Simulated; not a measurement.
**Sb: the effect of functional**

The system is Sb.

```
Sb
1.0
     4.52770    0.00000    0.00000
     0.00000    4.42110    0.00000
    -1.32052    0.00000    6.36435
Sb
4
Direct
  0.33993 0.25000 0.68367
  0.93664 0.75000 0.76276
  0.06336 0.25000 0.23724
  0.66007 0.75000 0.31633
```

This isn't the form of Sb at room conditions, which is rhombohedral.

Alike in all runs:

| Property | Result |
| --- | --- |
| Program | unnamed code |
| Task | band structure |
| Potentials or basis | all-electron LAPW, scalar-relativistic |
| Cutoff | 210 eV (chosen from the basis error) |
| Basis error allowed | 0.002 eV/atom |
| k mesh | 6 × 6 × 4 |
| Occupations | fermi-dirac, width 0.05 eV |
| Spin | no spin polarisation |

```csv
functional,pressure (GPa),largest force (eV/Å)
PBEsol,?,?
LDA,-3.4,0.24
r2SCAN,-0.7,0.35
```

Task: What does the run with functional PBEsol give?

Result: Pressure -2.3 GPa; largest force 0.15 eV/Å.

Wall time of the runs with 4 atoms in the input: LDA band structure, 42 s; PBEsol band structure, 43 s; r2SCAN band structure, 48 s. They ran on 2 threads of AMD EPYC 7R43 (Zen 3). This isn't a like-for-like benchmark. The hosts were shared, and the program was a development build.
